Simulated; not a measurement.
# HgTe: the effect of functional

HgTe:

```
Hg Te
1.0
     4.65544    0.00000    0.00000
    -2.32772    4.03173    0.00000
     0.00000    0.00000   10.42319
Hg Te
3 3
Direct
  0.68386 0.00000 0.33333
  0.00000 0.68386 0.66667
  0.31614 0.31614 0.00000
  0.51443 0.00000 0.83333
  0.00000 0.51443 0.16667
  0.48557 0.48557 0.50000
```

Measurements of this composition are mostly on another form, of space group No. 216.

Alike in all runs:

- Program: an electronic-structure code
- Task: band structure
- Potentials or basis: all-electron LAPW, scalar-relativistic
- Cutoff: 257 eV (chosen from the basis error)
- Basis error allowed: 0.002 eV/atom
- k mesh: 7 × 7 × 3
- Occupations: fermi-dirac, width 0.05 eV
- Spin: no spin polarisation

```tsv
functional	gap on the mesh (eV)	pressure (GPa)	largest force (eV/Å)
PBEsol	?	?	?
LDA	0.60	-3.2	0.12
r2SCAN	0.90	-0.2	0.04
```

Task: What does the run with functional PBEsol give?

Result: gap on the mesh 0.64 eV; pressure -1.7 GPa; largest force 0.03 eV/Å.

Caveats: spin-orbit coupling is left out, which moves the levels of the heavy elements.

Wall time of the runs with 6 atoms in the input: LDA band structure, 4.1 min; PBEsol band structure, 4.3 min; r2SCAN band structure, 4.5 min. They ran on 4 threads of AMD EPYC 7571. Each time covers all that its run computed. The hosts were shared with other jobs. The program was a development build.
